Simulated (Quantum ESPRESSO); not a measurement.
# CuI under changes of volume

One of the cells (28.515 Å³/atom); the others are scaled copies at fixed shape and fractional positions:

```xyz
4
Lattice="4.3100 0.0000 0.0000 -2.1550 3.7326 0.0000 0.0000 0.0000 7.0900" Properties=species:S:1:pos:R:3 pbc="T T T"
I     2.1550    1.2442    6.2747
I     0.0000    2.4884    2.7296
Cu    2.1550    1.2442    3.5450
Cu    0.0000    2.4884    0.0000
```

Measurements of this composition are mostly on another form, of space group No. 216.

| Item | Value |
| --- | --- |
| Program | Quantum ESPRESSO 7.5 |
| Functional | LDA |
| Potentials or basis | GBRV 1.5 LDA |
| Cutoff | 762 eV |
| Density cutoff | 6095 eV |
| k mesh | 7 × 7 × 4 |
| Occupations | fermi-dirac, width 0.05 eV |
| Spin | no spin polarisation |

```csv
volume (Å³/atom),energy over the lowest point (meV/atom),pressure (GPa),gap on the mesh (eV)
26.804,0.00,-2.9,1.07
27.374,11.40,-3.7,1.02
27.945,25.47,-4.4,0.96
28.515,41.95,-5.0,0.91
29.085,60.46,-5.6,0.86
29.655,80.74,-6.0,0.82
30.226,?,?,?
```

Problem. What does the run at 30.226 Å³/atom give?

Solution. Energy over the lowest point 102.52 meV/atom; pressure -6.4 GPa; gap on the mesh 0.77 eV.

Worked out: A Birch-Murnaghan fit of order 3 (a polynomial in V^(-2/3)) to the other rows has no minimum within the range. It gives 102.62 meV/atom at 30.226 Å³/atom, against the run's 102.52, and -dE/dV = -6.3 GPa, against -6.4. A straight line through the other rows of the gap, of slope -2.52 eV per unit of ln V (its deformation potential), extrapolates to 0.77 eV, against the run's 0.77.

Energies are extrapolated to zero smearing.

Caveats: spin-orbit coupling is left out, which moves the levels of the heavy elements.

Timing: 7 timed runs behind this (LDA single point; inputs of 4 atoms) took 54 to 78 s of wall time each (median 63 s), on 2 MPI ranks of Intel Xeon Platinum 8488C (Sapphire Rapids). Launch command: `OMP_NUM_THREADS=1 mpirun -n 2 pw.x -nk 2 -in pw.in > pw.out`. The hosts were shared, so the times are rough.
